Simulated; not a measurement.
CsH (distorted cell), a check of forces and pressure against finite differences

Program: the Python package of the program (0.2.0).

Notebook, run cell by cell (the value of a cell's last expression is shown):

```python
import dft as az
import numpy as np
```

```python
DISPERSION = "D3(BJ)"
CUTOFF_EV = 540
MESH = (3, 3, 3)
TOLERANCE = 1e-09

vectors0 = np.array([
    [0.0, 3.188, 3.188],
    [3.188, 0.0, 3.188],
    [3.188, 3.188, 0.0],
])
sites = [
    ("Cs", [0.98559, 0.00204, 0.99409]),
    ("H", [0.52061, 0.4977, 0.47789]),
]
```

```python
def on_lattice(cell):
    crystal = az.Crystal(lattice=az.Lattice.of(cell))
    for symbol, position in sites:
        crystal = crystal.atom(symbol, position)
    return crystal
```

```python
def solve(crystal):
    return (
        crystal.calculation()
        .functional(az.Functional.PBESOL, dispersion=DISPERSION)
        .occupations(az.OccupationsMethod.COLD)
        .initial_density(normalization="atom")
        .basis(CUTOFF_EV, xc_grid=2)
        .kpoints(*MESH)
        .scf(tolerance=TOLERANCE)
        .forces()
        .stress()
        .run(threads=1)
    ).report
```

```python
centre = solve(on_lattice(vectors0))
start = on_lattice(vectors0)
print(f"force on atom 0 along y: analytic {centre['forces_ev_ang'][0][1]:.4f} eV/A")
for h in (0.005, 0.02):
    shift = np.eye(3)[1] * h @ np.linalg.inv(vectors0)
    plus, minus = (solve(start.move(0, to=np.array(sites[0][1]) + sign * shift))["lagrangian_ev"] for sign in (1, -1))
    print(f"  step {h} A: numerical {-(plus - minus) / (2 * h):.4f} eV/A")
volume = abs(np.linalg.det(vectors0))
larger, smaller = (solve(on_lattice(vectors0 * (1 + sign * 0.005) ** (1 / 3)))["lagrangian_ev"] for sign in (1, -1))
numerical = -(larger - smaller) / (0.01 * volume) * 160.21766
print(f"pressure: analytic {np.trace(centre['stress_gpa']) / 3:.3f}, numerical {numerical:.3f} GPa")
```

    DeckWarning: output.stress: scf.convergence.dr2_threshold = 1e-9 eV is looser than the 2e-10 eV advised for a printed stress (1e-10 eV for each atom of the cell: 2). What an SCF threshold leaves in a stress goes as its square root, and in the free energy as the threshold itself, and one threshold admits the most on a small cell: of the crystals measured, under no hybrid functional and no lock of [...]
    force on atom 0 along y: analytic 0.0287 eV/A
      step 0.005 A: numerical 0.0287 eV/A
      step 0.02 A: numerical 0.0287 eV/A
    pressure: analytic -1.271, numerical -1.271 GPa

What to keep in mind:
- The settings weren't tested for convergence.
- The k-point mesh is coarse, and energy and stress weren't tested for convergence.
- Pressure is positive in compression.
- The cell is a database structure, distorted on purpose.
- Warnings are shown shortened and without file and line.
- The central difference errs as the square of the step, so the shorter step is the fairer test; what remains comes from the finite grid and the SCF threshold.
- Timing: 14 s on 1 thread of Arm Neoverse V1, with other jobs on the host, peak memory 0.38 GiB.

(Lines on the test bed's own set-up are left out of the output.)
